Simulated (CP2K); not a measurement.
Input of a CP2K 2026.2 run:

File ta2c_scf.inp:

```
&GLOBAL
  PROJECT ta2c_scf
  RUN_TYPE ENERGY_FORCE
  PRINT_LEVEL LOW
&END GLOBAL
&FORCE_EVAL
  METHOD QS
  STRESS_TENSOR ANALYTICAL
  &DFT
    BASIS_SET_FILE_NAME BASIS_MOLOPT_UZH
    POTENTIAL_FILE_NAME POTENTIAL_UZH
    &MGRID
      CUTOFF 450
      REL_CUTOFF 60
      NGRIDS 5
    &END MGRID
    &QS
      METHOD GPW
      EPS_DEFAULT 1.0E-9
    &END QS
    &KPOINTS
      SCHEME MONKHORST-PACK 10 10 6
      GAMMA_CENTERED T
      SYMMETRY T
      SYMMETRY_BACKEND SPGLIB
    &END KPOINTS
    &SCF
      SCF_GUESS ATOMIC
      EPS_SCF 1.0E-6
      MAX_SCF 100
      ADDED_MOS 18
      CHOLESKY OFF
      EPS_EIGVAL 1.0E-7
      &DIAGONALIZATION ON
        ALGORITHM STANDARD
      &END DIAGONALIZATION
      &MIXING ON
        METHOD BROYDEN_MIXING
        ALPHA 0.4
        BETA 1.5
        NBUFFER 8
      &END MIXING
      &SMEAR ON
        METHOD FERMI_DIRAC
        ELECTRONIC_TEMPERATURE 580.23
      &END SMEAR
    &END SCF
    &XC
      &XC_FUNCTIONAL PBE
      &END XC_FUNCTIONAL
    &END XC
    &PRINT
      &KPOINTS ON
      &END KPOINTS
      &MULLIKEN ON
      &END MULLIKEN
      &MO ON
        ENERGIES T
        OCCUPATION_NUMBERS T
        &EACH
          QS_SCF 0
        &END EACH
        ADD_LAST NUMERIC
      &END MO
      &LOWDIN ON
      &END LOWDIN
      &HIRSHFELD ON
        SHAPE_FUNCTION DENSITY
      &END HIRSHFELD
    &END PRINT
  &END DFT
  &SUBSYS
    &CELL
      A 3.1059000000 0.0000000000 0.0000000000
      B -1.5529500000 2.6897883016 0.0000000000
      C 0.0000000000 0.0000000000 4.9464000000
      PERIODIC XYZ
    &END CELL
    &COORD
      SCALED
      Ta  0.6666666667 0.3333333333 0.7479900000
      Ta  0.3333333333 0.6666666667 0.2520100000
      C   0.0000000000 0.0000000000 0.0000000000
    &END COORD
    &KIND Ta
      BASIS_SET TZV2P-MOLOPT-PBE-GTH-q13
      POTENTIAL GTH-PBE-q13
    &END KIND
    &KIND C
      BASIS_SET TZV2P-MOLOPT-PBE-GTH-q4
      POTENTIAL GTH-PBE-q4
    &END KIND
    &PRINT
      &ATOMIC_COORDINATES ON
      &END ATOMIC_COORDINATES
      &CELL ON
      &END CELL
    &END PRINT
  &END SUBSYS
  &PRINT
    &FORCES ON
    &END FORCES
    &STRESS_TENSOR ON
    &END STRESS_TENSOR
  &END PRINT
&END FORCE_EVAL
```

Potentials or basis: POTENTIAL_UZH Ta GTH-PBE-q13, C GTH-PBE-q4; TZV2P-MOLOPT-PBE-GTH basis.

Launch:

```bash
$ OMP_NUM_THREADS=1 cp2k.psmp -i ta2c_scf.inp -o ta2c_scf.out
```

Task: Predict the Hirshfeld charges.

Result: Ta +0.16; C -0.32 e.

Task: What does it give for the band gap on the k mesh?

Result: None (metal or under the smearing width).

Task: Estimate the largest force.

Result: 0.088 eV/Å.

Forces in eV/Å, atoms in the order of the input:
```
Ta   0.000  0.000 -0.088
Ta   0.000  0.000  0.088
C    0.000  0.000  0.000
```

Caveat: the basis of atomic orbitals isn't converged, which shifts pressures, moduli and gaps. The run has no spin-orbit coupling, so splittings on Ta are missing.

Run time: the PBE single point behind this (3 atoms in its input) took 4.7 min of wall time on one thread of Intel Xeon Platinum 8259CL (Skylake/Cascade Lake). The host was shared, so the time is rough.
